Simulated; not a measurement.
# LuAs (Fm-3m): further runs

Aim: see how the results for LuAs move with the level of theory and the settings. Levels: PBEsol, PBEsol+D3(BJ), PBEsol+D3(BJ)-ATM, PBEsol+D4. Tasks: relaxation of cell and atoms.

All numbers are computed with an electronic-structure code; they aren't measurements. Logs are shortened: lines on timing, memory, paths and dates and some standing lists are left out, and cuts for length are marked.

### Step 1. The structure

Symmetry: Fm-3m, No. 225, cubic system. The conventional cell has a = 5.676 Å, b = 5.676 Å, c = 5.676 Å, α = 90.00°, β = 90.00°, γ = 90.00°. Around Lu (site symmetry m-3m) lie 6 As at 2.84 Å. As (site symmetry m-3m) is surrounded by 6 Lu at 2.84 Å.

The cell is a database's computed one.

### Step 2. Relaxation of cell and atoms, PBEsol

Contents of input.yaml:

```yaml
crystal:
  lattice:
    - [0.0, 2.838190747, 2.838190747]
    - [2.838190747, 0.0, 2.838190747]
    - [2.838190747, 2.838190747, 0.0]
  atoms:
    - { symbol: Lu, position: [0.5, 0.5, 0.5] }
    - { symbol: As, position: [0.0, 0.0, 0.0] }
hamiltonian:
  xc: pbesol
  pseudopotentials: { kind: paw }
kpoints:
  mp_grid: { grid: [8, 8, 8] }
scf:
  occupations: { method: fermi_dirac, width: 0.05 }
output:
  forces: true
  stress: true
  eigenvalues: true
relax:
  f_tol: 0.01
  max_steps: 40
  cell: { stress_tol: 0.05 }
```

Potentials or basis: built-in PAW.

Run with:

```console
> dft run input.yaml --threads 2 --pin off --max-ram 5632MiB --backend cpu --events-out ev --progress --plain --runs-dir out
```

The program printed:

```text
Warning: RAYON_NUM_THREADS=2 ignored (pool sized by the plan → 2); use --threads N
Engine: dft, aarch64-unknown-linux-gnu
Pseudopotentials: kind: paw
Pseudopotential: Lu, paw, valence charge 25, recommended cutoff 420 eV (normal), Lu.paw
Pseudopotential: As, paw, valence charge 15, recommended cutoff 420 eV (normal), As.paw
Functional definition: PBEsol
  exchange = pbesol_x
  correlation = pbesol_c
Crystal: 2 atoms, lattice volume = 45.725 Å³
Basis set: ecut = 420 eV, 893 PW (Γ), exchange–correlation on 54×54×54 points (8 copies of the dense FFT grid, shifted against one another)
Bands: 24, of which v1, the nominal top of the filled ones, is band 20 counted from 1 (19 counted from 0)
Symmetry: 48 space group operations
Space group: Fm-3m (ITA 225), of the structure as read, at distance tolerance 3.6e-5 Å
k-points: 29 of 512
Non-local potential: Lu, projectors of the file, l = 0: 3, l = 1: 2, l = 2: 2, l = 3: 3
Non-local potential: As, projectors of the file, l = 0: 2, l = 1: 2, l = 2: 3, l = 3: 1
PAW form: soft (Blöchl's): semilocal exchange-correlation on the pseudo side does not see the compensation charge
PAW frozen core: Lu, regenerated for the run's functional, and the local potential with it (the file was generated under x = pbe(κ = 0.804, μ = 0.2195149727645171), c = pbe(β = 0.06672455060314922))
PAW frozen core: As, regenerated for the run's functional, and the local potential with it (the file was generated under x = pbe(κ = 0.804, μ = 0.2195149727645171), c = pbe(β = 0.06672455060314922))
PAW one-centre angular grid: Lu, 590 points (default); XC on 64 Gauss nodes
PAW one-centre angular grid: As, 590 points (default); XC on 64 Gauss nodes
Initial density: superposition of atomic densities (neutral atoms: chi_scale 0, normalization atom), corrected by the library's trained network
Initial wavefunctions: pseudopotential atomic-orbital guess
Functional: x = pbesol(κ = 0.804, μ = 0.12345679012345678), c = pbesol(β = 0.046)
SCF iter   1: F=—  HF=-19427.431139 eV  |F-HF|=—  |Δ(HF+E_count)|=         —  Δρ=1.64e-3  dr2=1.30e-3  ethr=1.77e-3  ⟨swp⟩=5.1  Hψ=3345  notcnv=0
preconditioner: auto → none  [insulator: Δε(μ)=0.356 eV  Ē_g=12.900 eV  σ=0.050 eV  W_gap=0.58  n_scr=14 (ndim 8)  ℏωp=29.1 eV  f_vac=0.000  D(μ)=0.30/eV (n_scr^D=0)  ε∞_Penn≈6.1]
SCF iter   2: F=—  HF=-19427.428682 eV  |F-HF|=—  |Δ(HF+E_count)|=   2.46e-3  Δρ=7.82e-4  dr2=1.03e-4  ethr=3.26e-6  ⟨swp⟩=3.1  Hψ=2155  notcnv=0
SCF iter   3: F=—  HF=-19427.428673 eV  |F-HF|=—  |Δ(HF+E_count)|=   9.00e-6  Δρ=4.11e-4  dr2=4.02e-5  ethr=2.57e-7  ⟨swp⟩=3.2  Hψ=1566  notcnv=0
SCF iter   4: F=—  HF=-19427.428681 eV  |F-HF|=—  |Δ(HF+E_count)|=   8.63e-6  Δρ=2.29e-4  dr2=1.85e-5  ethr=1.00e-7  ⟨swp⟩=2.7  Hψ=1537  notcnv=0
SCF iter   5: F=—  HF=-19427.428681 eV  |F-HF|=—  |Δ(HF+E_count)|=   2.49e-7  Δρ=5.89e-5  dr2=8.06e-7  ethr=4.64e-8  ⟨swp⟩=2.1  Hψ=1111  notcnv=0
SCF iter   6: F=-19427.428682 eV  HF=-19427.428682 eV  |F-HF|=9.60e-9  |Δ(HF+E_count)|=   4.69e-7  Δρ=1.02e-5  dr2=2.01e-8  ethr=2.50e-10  ⟨swp⟩=7.1  Hψ=4648  notcnv=0
SCF 1 converged in 6 iterations: F = -19427.428682 eV  dr2 = 2.01e-8
[... 50 lines left out ...]
relax step   5: F+E_penalty+E_count = -19427.44274456 eV  Δ(F+E_penalty+E_count) = +3.701e-4 eV  max|allowed force component| = 1.877e-28 eV/Å  Δτ_max = 0.0000 Å  P = +0.004 GPa  Ω = 44.164 Å³  stress off target by 3.65e-3 GPa  SCF on the basis re-selected at this cell (its energy is not comparable with the rows above)  (6 SCF iters)
basis re-selected at this cell: Δ(F+E_penalty+E_count) = +3.701e-4 eV, ΔP = -0.005 GPa vs the last step (what re-selecting the basis moved, of the pressure what is left beyond the Pulay correction that the steps carried, after the strain that the cell walked since its last selection, with what the two solves' SCF thresholds leave and, on support functions, any second-order correction that the steps lacked; it is no measure of the basis error at this ecutwfc). This SCF's stress stands 3.65e-3 GPa from its target on what of the cell is left free (relax.cell.stress_tol is 5.00e-2 GPa) and its largest allowed force component is 1.88e-28 eV/Å (relax.f_tol is 1.00e-2 eV/Å): within both
SCF converged after 6 iterations
Free energy (F): -19427.442745 eV
Harris-Foulkes:  -19427.442745 eV  (|F-HF|=0.00e0)
Internal energy: -19427.440424 eV  (E = F + TS)
E sigma→0 (E₀):  -19427.441584 eV
Entropy (-TS):   -0.002320 eV (-1.160 meV/atom)
Fermi energy:    13.856016 eV
--- Per-component energies (eV) ---
  E_band       = -161.763761
  E_kinetic    = 525.653207
  E_local      = -8104.927661  (includes V_loc(G=0)·N_el)
  E_nonlocal   = -87.235643
  E_hartree    = 3631.823033
  E_xc         = -297.396703
  E_vxc        = -339.718738  (∫ρ·V_xc dr)
  E_paw        = -9048.158446  (= ΣΔE_a)
  E_vpaw       = 580.818882  (= ΣTr[D̂ρ^β])
  E_aug_tail   = 0.000039  (compensation charges beyond the density's cutoff)
  E_ewald      = -6049.356846
  E_core_change = 2.158596  (= ΣΔE_core)
  E_smearing   = -0.002320  (= −TS)
  E_closure    = -0.000000  (closes the sum)
  Σ components = -19427.442745   (vs F -19427.442745, Δ=0.00e0)
--- Forces (eV/Å), atoms counted from 1 ---
  atom   1  Lu    -0.00000000    -0.00000000     0.00000000
  atom   2  As     0.00000000    -0.00000000     0.00000000
  max |Σ_I F_I| component: 3.83e-28 eV/Å
--- Stress (GPa, compression-positive) ---
        0.003647      -0.000000      -0.000000
       -0.000000       0.003647      -0.000000
       -0.000000      -0.000000       0.003647
  P = ⅓ Tr σ = 0.0036 GPa (0.036 kbar)
--- Band table (eV; the first three rows and the last of 29) ---
  k-point 0: bands = ["-41.9872", "-20.6619", "-20.6619", "-20.6440", "-20.6440", "-20.6440", "-12.6466", "-12.6466", "-12.6466", "2.1734", "9.1604", "9.1604", "9.1604", "9.2032", "9.2540", "9.2540", "9.2540", "14.6358", "14.6358", "14.6358", "15.3929", "15.3929", "15.3929", "16.3593"]
  k-point 1: bands = ["-41.9866", "-20.6623", "-20.6623", "-20.6440", "-20.6438", "-20.6438", "-12.6709", "-12.6478", "-12.6478", "2.3795", "9.1526", "9.1691", "9.1691", "9.2065", "9.2485", "9.2485", "9.2543", "13.0267", "13.7119", "13.7119", "15.7545", "15.7545", "15.8165", "17.4928"]
  k-point 2: bands = ["-41.9850", "-20.6632", "-20.6632", "-20.6439", "-20.6434", "-20.6434", "-12.7286", "-12.6506", "-12.6506", "2.9402", "9.1276", "9.1932", "9.1932", "9.2147", "9.2362", "9.2362", "9.2548", "11.0526", "12.6602", "12.6602", "16.0961", "16.4901", "16.4901", "19.4268"]
  k-point 28: bands = ["-41.9814", "-20.6631", "-20.6611", "-20.6433", "-20.6433", "-20.6418", "-12.7406", "-12.7406", "-12.7004", "3.8554", "9.1784", "9.2099", "9.2099", "9.2317", "9.2317", "9.2399", "9.2539", "11.0792", "11.0792", "11.1543", "17.0014", "17.0014", "17.3794", "19.1484"]
--- Relaxed structure (4 steps of the walk, 3 accepted, 1 SCFs on fresh bases) ---
  F+E_penalty+E_count = -19427.44274456 eV   max|allowed force component| = 1.877e-28 eV/Å   (the final SCF, on the basis selected at the relaxed cell)
  cell:  # Å, volume = 44.1638 Å³
    - [8.152595252632945e-34, 2.805511284317964, 2.805511284317964]
    - [2.805511284317964, 3.10817694006631e-33, 2.805511284317964]
    - [2.805511284317964, 2.805511284317964, 2.8024546180925746e-33]
  atoms:
    - { symbol: Lu, position: [0.5000000000000001, 0.5000000000000001, 0.5000000000000001] }
    - { symbol: As, position: [7.915422292755059e-47, -6.613596494352704e-47, -6.243942255300183e-47] }
```

Run time: 6.5 s. Hardware: 2 threads of Arm Neoverse V2, shared host; peak memory 0.35 GiB.

What came out:

* Free energy: -19427.4427 eV
* Relaxed volume: 22.08 Å³/atom
* Relaxed cell: a = 3.968 Å, b = 3.968 Å, c = 3.968 Å, α = 60.00°, β = 60.00°, γ = 60.00°
* Space group after relaxing (to 0.05 Å): Fm-3m (No. 225)
* Energy gained by relaxing: 7.0 meV/atom
* Ionic steps: 4
* Pressure after relaxing: 0.0 GPa
* Band gap on the k mesh: none (metal or under the smearing width)

The path:
| step | energy change (eV) | largest force (eV/Å) | volume (Å³) |
| --- | --- | --- | --- |
| 1 | 0.0000 | 0.0000 | 45.73 |
| 2 | -0.0144 | 0.0000 | 44.26 |
| 3 | -0.0144 | 0.0000 | 44.16 |
| 4 | -0.0141 | 0.0000 | 44.16 |

Final structure:
```
CELL_PARAMETERS angstrom
0.00000 2.80551 2.80551
2.80551 0.00000 2.80551
2.80551 2.80551 0.00000
ATOMIC_POSITIONS crystal
Lu 0.50000 0.50000 0.50000
As 0.00000 0.00000 0.00000
```

Levels at points of the mesh, in eV from the Fermi level:
| k point | band 16 | band 17 | band 18 | band 19 | band 20 | band 21 | band 22 | band 23 | band 24 |
| --- | --- | --- | --- | --- | --- | --- | --- | --- | --- |
| (0.00, 0.00, 0.00) | -4.60 | -4.60 | 0.78 | 0.78 | 0.78 | 1.54 | 1.54 | 1.54 | 2.50 |
| (0.00, 0.00, -0.50) | -4.61 | -4.60 | -4.59 | -2.12 | -2.12 | 3.86 | 4.33 | 4.33 | 4.39 |
| (0.00, -0.50, -0.50) | -4.62 | -4.62 | -3.28 | -0.76 | -0.76 | -0.58 | 3.07 | 3.74 | 5.28 |

Caveat: the plane-wave basis is chosen anew once the cell has moved, so the energies of steps on either side of that aren't comparable; the PAW data sets come from PBE, with cores solved anew for the run's functional, which leaves a small shift of forces and pressure. The run has no spin-orbit coupling, so splittings on Lu are missing.

### Step 3. Relaxation of cell and atoms, PBEsol+D3(BJ)

Edit input.yaml of step 2 so:

```diff
@@ -11,2 +11,3 @@
   pseudopotentials: { kind: paw }
+  dispersion: d3bj
 kpoints:
```

Potentials or basis: built-in PAW.

Run with:

```console
> dft run input.yaml --threads 2 --pin off --max-ram 5632MiB --backend cpu --events-out ev --progress --plain --runs-dir out
```

It took 7.7 s on 2 threads of Arm Neoverse V2, shared host; peak memory 0.35 GiB.

The run converged. Its results:

```
Free energy                            : -19428.3427 eV
Relaxed volume                         : 21.25 Å³/atom
Relaxed cell                           : a = 3.917 Å, b = 3.917 Å, c = 3.917 Å, α = 60.00°, β = 60.00°, γ = 60.00°
Space group after relaxing (to 0.05 Å) : Fm-3m (No. 225)
Energy gained by relaxing              : 31.4 meV/atom
Ionic steps                            : 5
Pressure after relaxing                : 0.0 GPa
Band gap on the k mesh                 : none (metal or under the smearing width)
```

The path:
| step | energy change (eV) | largest force (eV/Å) | volume (Å³) |
| --- | --- | --- | --- |
| 1 | 0.0000 | 0.0000 | 45.73 |
| 2 | -0.0627 | 0.0000 | 42.83 |
| 3 | -0.0635 | 0.0000 | 42.48 |
| 4 | -0.0635 | 0.0000 | 42.51 |
| 5 | -0.0628 | 0.0000 | 42.51 |

Final structure:
```xyz
2
Lattice="0.0000 2.7700 2.7700 2.7700 0.0000 2.7700 2.7700 2.7700 0.0000" Properties=species:S:1:pos:R:3 pbc="T T T"
Lu    2.7700    2.7700    2.7700
As    0.0000    0.0000    0.0000
```

Levels at points of the mesh, in eV from the Fermi level:
| k point | band 16 | band 17 | band 18 | band 19 | band 20 | band 21 | band 22 | band 23 | band 24 |
| --- | --- | --- | --- | --- | --- | --- | --- | --- | --- |
| (0.00, 0.00, 0.00) | -4.50 | -4.50 | 0.85 | 0.85 | 0.85 | 1.50 | 1.50 | 1.50 | 2.52 |
| (0.00, 0.00, -0.50) | -4.52 | -4.50 | -4.49 | -2.22 | -2.22 | 3.96 | 4.44 | 4.44 | 4.52 |
| (0.00, -0.50, -0.50) | -4.52 | -4.52 | -3.35 | -0.74 | -0.74 | -0.71 | 3.28 | 3.82 | 5.44 |

Caveat: the plane-wave basis is chosen anew once the cell has moved, so the energies of steps on either side of that aren't comparable; pairwise dispersion overbinds metals, which lowers pressure and volume; the PAW data sets come from PBE, with cores solved anew for the run's functional, which leaves a small shift of forces and pressure.

### Step 4. Relaxation of cell and atoms, PBEsol+D3(BJ)-ATM

Edit input.yaml of step 3 so:

```diff
@@ -11,3 +11,3 @@
   pseudopotentials: { kind: paw }
-  dispersion: d3bj
+  dispersion: d3bjatm
 kpoints:
```

Run with:

```console
> dft run input.yaml --threads 2 --pin off --max-ram 5632MiB --backend cpu --events-out ev --progress --plain --runs-dir out
```

It took 7.2 s on 2 threads of Arm Neoverse V2, shared host; peak memory 0.35 GiB.

The run converged. Its results:

```yaml
Free_energy: -19428.2745 eV
Relaxed_volume: 21.38 Å³/atom
Relaxed_cell: a = 3.925 Å, b = 3.925 Å, c = 3.925 Å, α = 60.00°, β = 60.00°, γ = 60.00°
Space_group_after_relaxing_to_0.05_Å: Fm-3m (No. 225)
Energy_gained_by_relaxing: 27.0 meV/atom
Ionic_steps: 4
Pressure_after_relaxing: 0.0 GPa
Band_gap_on_the_k_mesh: none (metal or under the smearing width)
```

Step by step:
```
step  energy change (eV)  largest force (eV/Å)  volume (Å³)
   1              0.0000                0.0000        45.73
   2             -0.0539                0.0000        43.05
   3             -0.0546                0.0000        42.76
   4             -0.0539                0.0000        42.76
```

Final structure:
```
CELL_PARAMETERS angstrom
0.00000 2.77546 2.77546
2.77546 0.00000 2.77546
2.77546 2.77546 0.00000
ATOMIC_POSITIONS crystal
Lu 0.50000 0.50000 0.50000
As 0.00000 0.00000 0.00000
```

Levels at points of the mesh, in eV from the Fermi level:
```tsv
k point	band 16	band 17	band 18	band 19	band 20	band 21	band 22	band 23	band 24
(0.00, 0.00, 0.00)	-4.52	-4.52	0.83	0.83	0.83	1.50	1.50	1.50	2.52
(0.00, 0.00, -0.50)	-4.53	-4.52	-4.51	-2.20	-2.20	3.94	4.42	4.42	4.50
(0.00, -0.50, -0.50)	-4.54	-4.53	-3.34	-0.75	-0.75	-0.69	3.25	3.81	5.42
```

Caveat: the plane-wave basis is chosen anew once the cell has moved, so the energies of steps on either side of that aren't comparable; pairwise dispersion overbinds metals, which lowers pressure and volume; the PAW data sets come from PBE, with cores solved anew for the run's functional, which leaves a small shift of forces and pressure. Spin-orbit coupling is left out, which matters for the levels of Lu.

### Step 5. Relaxation of cell and atoms, PBEsol+D4

Edit input.yaml of step 4 so:

```diff
@@ -11,3 +11,3 @@
   pseudopotentials: { kind: paw }
-  dispersion: d3bjatm
+  dispersion: d4
 kpoints:
```

Potentials or basis: built-in PAW.

Run with:

```console
> dft run input.yaml --threads 2 --pin off --max-ram 5632MiB --backend cpu --events-out ev --progress --plain --runs-dir out
```

The program printed:

```text
Warning: RAYON_NUM_THREADS=2 ignored (pool sized by the plan → 2); use --threads N
[... 7 set-up lines as earlier in the session ...]
Crystal: 2 atoms, lattice volume = 45.725 Å³
Basis set: ecut = 420 eV, 893 PW (Γ), exchange–correlation on 54×54×54 points (8 copies of the dense FFT grid, shifted against one another)
Bands: 24, of which v1, the nominal top of the filled ones, is band 20 counted from 1 (19 counted from 0)
[... 108 lines left out ...]
  k-point 0: bands = ["-41.6632", "-20.3991", "-20.3991", "-20.3804", "-20.3804", "-20.3804", "-12.3272", "-12.3272", "-12.3272", "2.3682", "9.4736", "9.4736", "9.4736", "9.5205", "9.5735", "9.5735", "9.5735", "14.9396", "14.9396", "14.9396", "15.6535", "15.6535", "15.6535", "16.6449"]
  k-point 1: bands = ["-41.6624", "-20.3995", "-20.3995", "-20.3804", "-20.3803", "-20.3803", "-12.3533", "-12.3284", "-12.3284", "2.5803", "9.4649", "9.4827", "9.4827", "9.5239", "9.5677", "9.5677", "9.5737", "13.3069", "13.9861", "13.9861", "16.0237", "16.0237", "16.1054", "17.8103"]
  k-point 2: bands = ["-41.6607", "-20.4005", "-20.4005", "-20.3803", "-20.3798", "-20.3798", "-12.4155", "-12.3313", "-12.3313", "3.1576", "9.4351", "9.5081", "9.5081", "9.5325", "9.5547", "9.5547", "9.5744", "11.3128", "12.9129", "12.9129", "16.3931", "16.7731", "16.7731", "19.7834"]
  k-point 28: bands = ["-41.6568", "-20.4004", "-20.3982", "-20.3797", "-20.3797", "-20.3780", "-12.4280", "-12.4280", "-12.3849", "4.0929", "9.4908", "9.5264", "9.5264", "9.5497", "9.5497", "9.5593", "9.5727", "11.3239", "11.3239", "11.4026", "17.3010", "17.3010", "17.7185", "19.4933"]
--- Relaxed structure (4 steps of the walk, 3 accepted, 1 SCFs on fresh bases) ---
  F+E_penalty+E_count = -19427.84128405 eV   max|allowed force component| = 2.781e-29 eV/Å   (the final SCF, on the basis selected at the relaxed cell)
  cell:  # Å, volume = 43.4490 Å³
    - [1.2101508578127026e-33, 2.79029467059077, 2.79029467059077]
    - [2.79029467059077, 1.2738430082238975e-33, 2.79029467059077]
    - [2.79029467059077, 2.79029467059077, 2.547686016447796e-35]
  atoms:
    - { symbol: Lu, position: [0.5, 0.5, 0.5] }
    - { symbol: As, position: [1.2584316051222764e-46, -1.255217220434863e-46, -1.5220111494901607e-46] }
```

Wall time 7 s (2 threads of Arm Neoverse V2, shared host); peak memory 0.35 GiB.

Results:

| Quantity | Value |
| --- | --- |
| Free energy | -19427.8413 eV |
| Relaxed volume | 21.72 Å³/atom |
| Relaxed cell | a = 3.946 Å, b = 3.946 Å, c = 3.946 Å, α = 60.00°, β = 60.00°, γ = 60.00° |
| Space group after relaxing (to 0.05 Å) | Fm-3m (No. 225) |
| Energy gained by relaxing | 15.2 meV/atom |
| Ionic steps | 4 |
| Pressure after relaxing | 0.0 GPa |
| Band gap on the k mesh | none (metal or under the smearing width) |

Step by step:
| step | energy change (eV) | largest force (eV/Å) | volume (Å³) |
| --- | --- | --- | --- |
| 1 | 0.0000 | 0.0000 | 45.73 |
| 2 | -0.0306 | 0.0000 | 43.64 |
| 3 | -0.0308 | 0.0000 | 43.45 |
| 4 | -0.0303 | 0.0000 | 43.45 |

Final structure:
```
Lu As
1.0
     0.00000    2.79029    2.79029
     2.79029    0.00000    2.79029
     2.79029    2.79029    0.00000
Lu As
1 1
Direct
  0.50000 0.50000 0.50000
  0.00000 0.00000 0.00000
```

Caveat: the plane-wave basis is chosen anew once the cell has moved, so the energies of steps on either side of that aren't comparable; pairwise dispersion overbinds metals, which lowers pressure and volume; the PAW data sets come from PBE, with cores solved anew for the run's functional, which leaves a small shift of forces and pressure.

### Step 6. Summary

| level | gap on the mesh (eV) | pressure (GPa) | relaxed volume (Å³/atom) |
| --- | --- | --- | --- |
| PBEsol | none | 0.0 | 22.08 |
| PBEsol+D3(BJ) | none | 0.0 | 21.25 |
| PBEsol+D3(BJ)-ATM | none | 0.0 | 21.38 |
| PBEsol+D4 | none | 0.0 | 21.72 |

Alike in all rows: task relaxation of cell and atoms; potentials or basis built-in PAW; no spin polarisation; cell relaxed; k mesh 8 × 8 × 8; cutoff (eV) 420; smearing fermi-dirac 0.05 eV.

Caveats: the plane-wave basis is chosen anew once the cell has moved, so the energies of steps on either side of that aren't comparable; the PAW data sets come from PBE, with cores solved anew for the run's functional, which leaves a small shift of forces and pressure; pairwise dispersion overbinds metals, which lowers pressure and volume (some runs).

Total energies depend on the potentials used, so only differences within one code and one set of settings carry meaning.
